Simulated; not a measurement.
**CrCl3: do energies and stresses tell the same story?**

All numbers below come from DFT PBEsol, scalar-relativistic, plane waves, PAW.

Plane waves to 420 eV, a k mesh through Γ of 6×6×6 on the computed 8-atom cell and Gaussian smearing (0.02 eV); collinear spin from starting moments 2.87 2.87 0 0 0 0 0 0 μB.

Relaxed cell: R-3, a = 5.934 Å, b = 5.934 Å, c = 18.409 Å, α = 90.00°, β = 90.00°, γ = 120.00°, 8 atoms in the primitive cell. Whether it is the stable form of this composition wasn't checked.

Energies at zero smearing and pressures from the stress tensor, at volumes with shape and atoms relaxed:
```csv
V (Å³/atom),E − E(first) (meV/atom),P (GPa)
21.989,0.00,0.530
22.691,-1.45,0.236
23.392,-1.87,0.011
24.094,-1.78,-0.055
24.796,-1.47,-0.078
```

Problem. Check P = −dE/dV between neighbouring volumes, and get the bulk modulus from the pressures alone.

Solution. With 1 eV/Å³ = 160.2 GPa:
```json
{"middle V (Å³/atom)": "22.340", "−ΔE/ΔV (GPa)": "0.330", "mean P (GPa)": "0.383"}
{"middle V (Å³/atom)": "23.041", "−ΔE/ΔV (GPa)": "0.098", "mean P (GPa)": "0.124"}
{"middle V (Å³/atom)": "23.743", "−ΔE/ΔV (GPa)": "-0.022", "mean P (GPa)": "-0.022"}
{"middle V (Å³/atom)": "24.445", "−ΔE/ΔV (GPa)": "-0.069", "mean P (GPa)": "-0.066"}
```

The two differ by 0.053 GPa at most. The mean of two end pressures misses the average over a step by about ΔV² P″/12, up to 0.013 GPa here; with that taken off 0.056 GPa remains, from the finite cutoff, the mesh or the relaxation's tolerance. Around V = 23.392 Å³/atom, the two neighbours give B = −V ΔP/ΔV = 23.392 × 0.291 / 1.404 = 4.8 GPa, against B0 = 3.5 GPa from the Birch–Murnaghan fit of the energies, which describes these points poorly (B0' = 26.8).

Moments started parallel, and an antiferromagnetic order may lie lower. The cell holds layers, and where no dispersion correction was added their binding is poorly described.

Only this magnetic start was tried.

Cost: 6 runs of about 25 core-minutes in all, on AMD EPYC 7R43 (Zen 3) (shared hosts).